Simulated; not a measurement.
## LDA, PBE, PBEsol and r²SCAN on LiPt

```
Li Pt
1.0
     2.72800    0.00000    0.00000
    -1.36400    2.36252    0.00000
     0.00000    0.00000    4.22600
Li Pt
1 1
Direct
  0.00000 0.00000 0.50000
  0.66667 0.33333 0.00000
```

Atoms are numbered in the order listed.

The cell is COD entry 1523302, as deposited and not checked against the literature; nothing was relaxed.

Spin polarisation is left out, and whether a magnetic state lies lower isn't shown here.

No spin–orbit coupling, which matters for the heavy atoms here.

One fixed cell is solved with several functionals by LAPW (all electrons), scalar-relativistically. A positive pressure means that the functional wants a larger cell.

Numerical set-up: a Γ-centred 17×17×10 k mesh, Fermi–Dirac smearing of 0.03 eV, basis error target 0.5 meV/atom, no spin polarisation.

Q: Order the settings by the pressure that they give at this fixed cell, lowest first.
A. PBE
B. LDA
C. PBEsol

A: B (-5.34 GPa), C (-1.63 GPa), A (3.39 GPa).

```
setting  P (GPa)  lowest level at Γ above −25 eV, from the valence-band top or, without a gap, the Fermi level (eV)
    PBE     3.39                                                                                              -8.43
    LDA    -5.34                                                                                              -8.47
 PBEsol    -1.63                                                                                              -8.47
```

Timing: 3 timed runs behind this (inputs of 2 atoms) took 88 s to 2.6 min of wall time each, on one thread of Arm Neoverse N1 or Arm Neoverse V2. Launch command: `dft run input.yaml --threads 1 --pin off --max-ram 2048MiB --backend cpu --events-out ev --progress --plain --runs-dir out`. The hosts were shared, and the program was a development build.
